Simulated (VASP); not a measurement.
# KMgF₃: a run that fails (band structure)

KMgF₃, Pm-3m (no. 221), 5 atoms in the cell. RPBE; PAW potentials K_sv, Mg, F (PBE set).

INCAR:
```
ALGO = Normal ; EDIFF = 1E-6
EFERMI = MIDGAP ; ENCUT = 460
GGA = RP ; GGA_COMPAT = F
ISMEAR = 0 ; LASPH = T
LCHARG = F ; LREAL = F
LWAVE = F ; NBANDS = 15
NELM = 57 ; PREC = Accurate
SIGMA = 0.03
```

KPOINTS:
```
Automatic mesh
0
Gamma
  5 5 5
  0 0 0
```

KPOINTS_OPT:
```
path GXMGRX,MR
12
line-mode
reciprocal
 0.0000000000  0.0000000000  0.0000000000  G
 0.0000000000  0.5000000000  0.0000000000  X

 0.0000000000  0.5000000000  0.0000000000  X
 0.5000000000  0.5000000000  0.0000000000  M

 0.5000000000  0.5000000000  0.0000000000  M
 0.0000000000  0.0000000000  0.0000000000  G

 0.0000000000  0.0000000000  0.0000000000  G
 0.5000000000  0.5000000000  0.5000000000  R

 0.5000000000  0.5000000000  0.5000000000  R
 0.0000000000  0.5000000000  0.0000000000  X

 0.5000000000  0.5000000000  0.0000000000  M
 0.5000000000  0.5000000000  0.5000000000  R
```

POSCAR:
```
KMgF3
1.0
    3.9859000000      0.0000000000      0.0000000000
    0.0000000000      3.9859000000      0.0000000000
    0.0000000000      0.0000000000      3.9859000000
K Mg F
1 1 3
Direct
    0.5000000000      0.5000000000      0.5000000000
    0.0000000000      0.0000000000      0.0000000000
    0.0000000000      0.0000000000      0.5000000000
    0.0000000000      0.5000000000      0.0000000000
    0.5000000000      0.0000000000      0.0000000000
```

Commands:
```
cat potpaw_PBE.64/K_sv/POTCAR potpaw_PBE.64/Mg/POTCAR potpaw_PBE.64/F/POTCAR > POTCAR
mpirun -np 1 vasp_std > vasp.out
```

VASP's last message:
```
The number of bands is not sufficient to hold all electrons. I am sorry, but this calculation does not make sense. If you want to calculate only selected states, you need to set either EFERMI or EREF. EREF specifies around which energy states are supposed to be calculated. I found NBANDS = 15, NELECT = 32
```

## What went wrong?

Cause: too few bands. NBANDS has to hold all electrons and, with smearing, some empty bands too.

Changes that mend it:
```
- NBANDS = 15
+ NBANDS = 31
```

The faulty run was also given a lower NELM, to keep it short.
